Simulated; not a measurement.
Computed with an electronic-structure code, DFT PBEsol, scalar-relativistic, plane waves, PAW.

Plane waves to 420 eV, a k mesh through Γ of 16×16×16 on the computed 3-atom cell and Gaussian smearing (0.10 eV); no spin polarisation.

```xyz
3
Lattice="-1.7191 1.7191 4.3889 1.7191 -1.7191 4.3889 1.7191 1.7191 -4.3889" Properties=species:S:1:pos:R:3 pbc="T T T"
Sc    0.0000    0.0000   -0.0058
Au    0.0000    0.0000    5.7872
Au    0.0000    0.0000    2.9965
```

(1) Is this geometry at equilibrium? Which atom feels the largest force?

(2) Give all forces and the stress.

Spin–orbit coupling is left out, which can shift energies with elements as heavy as these.

Results:

(1) It isn't. Atom 3 (Au) feels (0.00, 0.00, -0.58) eV/Å, 0.575 eV/Å in size.

(2)
| atom | Fx | Fy | Fz |
| --- | --- | --- | --- |
| Sc1 | 0.000 | 0.000 | 0.065 |
| Au2 | 0.000 | 0.000 | 0.510 |
| Au3 | 0.000 | 0.000 | -0.575 |
Stress (GPa, compression positive):
```
5.65 0.00 0.00
0.00 5.65 0.00
0.00 0.00 2.93
```

Cost: the PBEsol single point behind this (3 atoms in its input) took 78 s of wall time on one thread (processor not recorded). Launch command: `dft run input.yaml --threads 1 --pin off --max-ram 1331MiB --backend cpu --events-out ev --progress --plain --runs-dir out`. The program was a development build.
